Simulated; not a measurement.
NbTe2: the effect of functional

The system is NbTe2.

```
CELL_PARAMETERS angstrom
3.64451 0.00000 0.00000
-1.82226 3.15624 0.00000
0.00000 0.00000 7.00234
ATOMIC_POSITIONS crystal
Te 0.33333 0.66667 0.25437
Te 0.66667 0.33333 0.74563
Nb 0.00000 0.00000 0.00000
```

Measurements of this composition are mostly on another form, of space group No. 12.

The cell isn't the ideal one: volume scaled by 0.94.

Alike in all runs:

* Program: an electronic-structure code
* Task: single point
* Potentials or basis: all-electron LAPW, scalar-relativistic
* Basis error allowed: 0.002 eV/atom
* k mesh: 8 × 8 × 4
* Occupations: fermi-dirac, width 0.05 eV
* Spin: no spin polarisation

```csv
functional,cutoff,pressure (GPa),largest force (eV/Å)
LDA,228 eV (chosen from the basis error),-0.4,0.43
PBEsol,229 eV (chosen from the basis error),1.4,0.63
r2SCAN,229 eV (chosen from the basis error),?,?
```

Q: What does the run with functional r2SCAN give?

A: Pressure 4.8 GPa; largest force 0.71 eV/Å.

Caveats: this functional lacks dispersion, which binds the layers, so the pressure and a relaxed spacing across them are unreliable (some runs).

Wall-clock times with 3 atoms in the input: PBEsol single point, 15 s; LDA single point, 15 s; r2SCAN single point, 26 s. They ran on 2 threads of Intel Xeon at 2.7 GHz. This isn't a like-for-like benchmark. The hosts were shared, and the program was a development build.
